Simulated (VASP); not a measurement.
LaP2Ru2:

```
La P Ru
1.0
    -2.01271    2.01271    5.47562
     2.01271   -2.01271    5.47562
     2.01271    2.01271   -5.47562
La P Ru
1 2 2
Direct
  0.00000 0.00000 0.00000
  0.64509 0.64509 0.00000
  0.35491 0.35491 0.00000
  0.75000 0.25000 0.50000
  0.25000 0.75000 0.50000
```

The cell is a database's computed one.

```yaml
Program: VASP 6.6.1
Task: relaxation of cell and atoms
Functional: RPBE
Potentials_or_basis: VASP PAW PBE potentials, release 64 (La, P, Ru_pv)
Cutoff: 600 eV
k_mesh: 14 × 14 × 14
Occupations: methfessel-paxton, width 0.1 eV
Spin: no spin polarisation
```

At the start: pressure 4.4 GPa; volume 17.75 Å³/atom.

Task: Where does the relaxation end?

Result: Over 6 steps the energy falls by 6.8 meV/atom and the volume is 18.15 Å³/atom (+2.3 %); space group I4/mmm (No. 139, to 0.05 Å).

Step by step:
```csv
step,energy change (eV),largest force (eV/Å),pressure (GPa),volume (Å³)
1,0.0000,0.4629,4.40,88.73
2,0.0710,0.6350,-6.82,95.13
3,-0.0339,0.0310,-0.10,90.97
4,-0.0339,0.0391,-0.02,90.92
5,-0.0340,0.0243,0.00,90.87
6,-0.0341,0.0051,0.03,90.75
```

Final structure:
```yaml
crystal:
  lattice:
    - [-2.03089, 2.03089, 5.50061]
    - [2.03089, -2.03089, 5.50061]
    - [2.03089, 2.03089, -5.50061]
  atoms:
    - { symbol: La, position: [0.00000, 0.00000, 0.00000] }
    - { symbol: P, position: [0.64394, 0.64394, 0.00000] }
    - { symbol: P, position: [0.35606, 0.35606, 0.00000] }
    - { symbol: Ru, position: [0.75000, 0.25000, 0.50000] }
    - { symbol: Ru, position: [0.25000, 0.75000, 0.50000] }
```

Caveat: the PAW data sets were made with another functional, which shifts forces and pressure a little.

Cost: the RPBE cell relaxation behind this (5 atoms in its input) took 35 min on 2 MPI ranks of Intel Xeon 6975P-C (Granite Rapids). Command: `mpirun -np 2 vasp_std > vasp.out`. The host was shared with other jobs.
